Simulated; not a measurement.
NbTe2:

```
Te Nb
1.0
     3.72046    0.00000    0.00000
    -1.86023    3.22202    0.00000
     0.00000    0.00000    7.14827
Te Nb
2 1
Direct
  0.33333 0.66667 0.25437
  0.66667 0.33333 0.74563
  0.00000 0.00000 0.00000
```

Measurements of this composition are mostly on another form, of space group No. 12.

Base run:

| Item | Value |
| --- | --- |
| Program | unnamed code |
| Functional | PBEsol |
| Potentials or basis | built-in PAW |
| Cutoff | 420 eV (not typed: the program's choice for these potentials) |
| k mesh | 8 × 8 × 4 |
| Occupations | fermi-dirac, width 0.05 eV |
| Spin | no spin polarisation |
| Hubbard terms | Nb d U = 5 eV |

Its results: band gap on the k mesh none (metal or under the smearing width); pressure -2.1 GPa; largest force 0.107 eV/Å.

Question: The run is repeated on the same cell with these changes: hubbard terms from Nb d U = 5 eV to Nb d U = 2 eV. What comes out?

Answer: Band gap on the k mesh none (metal or under the smearing width); pressure -3.1 GPa; largest force 0.115 eV/Å.

Caveats: spin-orbit coupling is left out, which moves the levels of the heavy elements; this functional lacks dispersion, which binds the layers, so the pressure and a relaxed spacing across them are unreliable; U without spin polarisation on a metal has little footing; the PAW data sets come from PBE, with cores solved anew for the run's functional, which leaves a small shift of forces and pressure; the U is typed as a test and isn't derived for this compound.

Time and hardware: two timed runs behind this (PBEsol+U band structure; inputs of 3 atoms) took 15 s of wall time each, on 2 threads of Intel Xeon at 2.5 GHz (Skylake/Cascade Lake). Launch command: `dft run input.yaml --threads 2 --pin off --max-ram 5632MiB --backend cpu --events-out ev --progress --plain --runs-dir out`. The hosts were shared, and the program was a development build.
